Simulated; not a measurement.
YbAs:

```
Yb As
1.0
     0.00000    2.84900    2.84900
     2.84900    0.00000    2.84900
     2.84900    2.84900    0.00000
Yb As
1 1
Cartesian
  0.0000 0.0000 0.0000
  2.8490 2.8490 2.8490
```

* Program: an electronic-structure code
* Task: relaxation of cell and atoms
* Functional: BLYP
* Dispersion: D4
* Potentials or basis: built-in PAW
* Cutoff: 420 eV (not typed: the program's choice for these potentials)
* k mesh: 8 × 8 × 8
* Occupations: fermi-dirac, width 0.05 eV
* Spin: collinear spin, ferromagnetic start
* Starting moments: [1.0, 0.0] μB

At the start: volume 23.12 Å³/atom.

Question: Where does the relaxation end?

Answer: It ends after 5 steps and the volume is 24.07 Å³/atom (+4.1 %); space group Fm-3m (No. 225, to 0.05 Å); moment 0.00 μB per cell.

Step by step:
```tsv
step	energy change (eV)	largest force (eV/Å)	volume (Å³)
1	0.0000	0.0000	46.25
2	-0.0069	0.0000	49.60
3	-0.0150	0.0000	48.24
4	-0.0150	0.0000	48.15
5	-0.0154	0.0000	48.15
```

Final structure:
```cif
data_structure
_symmetry_space_group_name_H-M 'P 1'
_symmetry_Int_Tables_number 1
_cell_length_a 4.0834
_cell_length_b 4.0834
_cell_length_c 4.0834
_cell_angle_alpha 60.000
_cell_angle_beta 60.000
_cell_angle_gamma 60.000
_cell_volume 48.15
loop_
_atom_site_label
_atom_site_type_symbol
_atom_site_fract_x
_atom_site_fract_y
_atom_site_fract_z
_atom_site_occupancy
Yb1 Yb 0.00000 0.00000 0.00000 1
As1 As 0.50000 0.50000 0.50000 1
```

Caveat: the plane-wave basis is chosen anew once the cell has moved, so the energies of steps on either side of that aren't comparable; without U or exact exchange the f levels are misplaced, which can close gaps and shift moments and volumes; the PAW data sets come from PBE, with cores solved anew for the run's functional, which leaves a small shift of forces and pressure; the starting moments weren't kept.

Run time: the BLYP+D4 cell relaxation behind this (2 atoms in its input) took 13 s of wall time on 2 threads of Arm Neoverse V2, with a peak memory of 0.37 GiB. Launch command: `dft run input.yaml --threads 2 --pin off --max-ram 5632MiB --backend cpu --events-out ev --progress --plain --runs-dir out`. The host was shared, and the program was a development build.
